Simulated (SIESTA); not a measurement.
**NiS2 (Vaesite) under changes of volume**

One of the cells (15.330 Å³/atom); the others are scaled copies at fixed shape and fractional positions:

```
Ni S
1.0
     5.68730    0.00000    0.00000
     0.00000    5.68730    0.00000
     0.00000    0.00000    5.68730
Ni S
4 8
Direct
  0.00000 0.50000 0.50000
  0.50000 0.50000 0.00000
  0.50000 0.00000 0.50000
  0.00000 0.00000 0.00000
  0.39550 0.10450 0.89550
  0.10450 0.89550 0.39550
  0.89550 0.39550 0.10450
  0.60450 0.60450 0.60450
  0.60450 0.89550 0.10450
  0.89550 0.10450 0.60450
  0.10450 0.60450 0.89550
  0.39550 0.39550 0.39550
```

```yaml
Program: SIESTA 5.4.2
Functional: PBEsol
Potentials_or_basis: PseudoDojo 0.4 standard (PBEsol files)
Basis: DZP (energy shift 0.003 Ry; two zetas on semicore shells)
Grid_cutoff: 800 Ry
Energy_shift: 0.003 Ry
k_mesh: 4 × 4 × 4
Occupations: fermi-dirac, width 0.05 eV
Spin: collinear spin, ferromagnetic start
Starting_moments: "[1.0, 1.0, 1.0, 1.0, 0.0, 0.0, 0.0, 0.0, 0.0, 0.0, 0.0, 0.0] μB"
```

| volume (Å³/atom) | energy over the lowest point (meV/atom) | pressure (GPa) | moment (μB per cell) | largest force (eV/Å) |
| --- | --- | --- | --- | --- |
| 14.410 | 0.00 | -0.5 | 0.65 | 1.305 |
| 14.717 | 3.43 | -3.1 | 0.87 | 1.129 |
| 15.023 | ? | ? | ? | ? |
| 15.330 | 23.90 | -7.5 | 1.23 | 0.809 |
| 15.636 | 40.05 | -9.4 | 1.40 | 0.665 |
| 15.943 | 59.57 | -11.0 | 1.57 | 0.531 |
| 16.250 | 81.92 | -12.4 | 1.73 | 0.400 |

**Question.** What does the run at 15.023 Å³/atom give?

**Answer.** Energy over the lowest point 11.60 meV/atom; pressure -5.4 GPa; moment 1.06 μB per cell; largest force 0.965 eV/Å.

Worked out: A Birch-Murnaghan fit of order 3 (a polynomial in V^(-2/3)) to the other rows has its minimum at 14.37 Å³/atom, just outside them, with B0 = V·E''(V) = 135 GPa and B' = 4.7 at fixed shape and positions, which overstates the stiffness. It gives 11.54 meV/atom at 15.023 Å³/atom, against the run's 11.60, and -dE/dV = -5.4 GPa, against -5.4. A parabola through the other rows of the moment, of slope 0.61 μB per Å³/atom there, gives 1.05 μB, against the run's 1.06.

Energies are extrapolated to zero smearing.

Caveats: short orbitals over semicore shells can move pressures by several GPa; the basis of atomic orbitals isn't converged, which shifts pressures, moduli and gaps; forces of over 1 eV/Å show positions far from the minimum, so gaps and moduli don't describe the material at rest (some runs).

Timing: 7 timed runs behind this (PBEsol single point; inputs of 12 atoms) took 6.4 to 9 min of wall time each (median 7.5 min), on one thread of Arm Neoverse V1. Launch command of the longest: `siesta NiS2.fdf > NiS2.out 2>&1`. The hosts were shared, so the times are rough.
